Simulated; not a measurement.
KAlO2 with a K vacancy: do the settings matter for the field gradients?

Cell: a supercell of KAlO2 (space group Fd-3m) built from a refined structure from the COD (listed for 1023 K), with all atoms left at the host's positions.

Space group P-43m (No. 215); a = 7.8329 Å.

| site | Wyckoff | site symmetry | x | y | z |
| --- | --- | --- | --- | --- | --- |
| K1 | 3c | -42.m | 0.5000 | 0.5000 | 0.0000 |
| K4 | 4e | .3m | 0.2500 | 0.2500 | 0.2500 |
| Al8 | 4e | .3m | 0.7500 | 0.7500 | 0.7500 |
| Al12 | 1b | -43m | 0.5000 | 0.5000 | 0.5000 |
| Al13 | 3d | -42.m | 0.0000 | 0.0000 | 0.5000 |
| O16 | 4e | .3m | 0.6250 | 0.6250 | 0.6250 |
| O17 | 12i | ..m | 0.1250 | 0.1250 | 0.6250 |

One atom of each set is listed.

Reference run. Computed with an electronic-structure code: DFT, PBE, plane waves and PAW, scalar-relativistic, 420 eV cutoff, Γ-centred 3×3×3 k-points, Fermi–Dirac smearing 0.01 eV, cell charge -1.

Question: The input is changed as follows: `kpoints.mp_grid.grid`: [3, 3, 3] → [4, 4, 4]. What happens to V_zz (10²¹ V/m²) and η?

Answer: 

| site | V_zz reference | η reference | V_zz changed | η changed |
| --- | --- | --- | --- | --- |
| K1 | 0.31 | 0.00 | 0.31 | 0.00 |
| K4 | -0.80 | 0.00 | -0.80 | 0.00 |
| Al8 | 0.16 | 0.00 | 0.16 | 0.00 |
| O16 | 1.54 | 0.00 | 1.54 | 0.00 |
| O17 | 1.83 | 0.65 | 1.83 | 0.65 |

All printed values agree. Sites with |V_zz| of 0.02 or less aren't listed. SCF iterations: 8 and 8.

On the reference run: The defect repeats with the cell of 31 atoms, so it feels its images: sites between two images don't show the values beside a lone defect, and zeros or small values of η there can come from the images' arrangement. O carries a gradient in the pure host already, so the values there aren't the defect's effect alone. A uniform background compensates the cell's charge. The cell keeps the host's lattice, where the PBE pressure is 8 GPa (in a charged cell this depends on the convention for the mean potential). The neighbours have not yet relaxed around the defect (largest force 0.96 eV/Å), so a real crystal will differ.

Cost: of two timed runs behind this (inputs of 31 atoms), the shorter needed 45 s of wall time and the longer 99 s, on one thread of Arm Neoverse V1. Launch command: `dft run input.yaml --threads 1 --pin off --max-ram 2560MiB --backend cpu --events-out ev --progress --plain --runs-dir out`. The machines were shared with other jobs. The program was a development build.
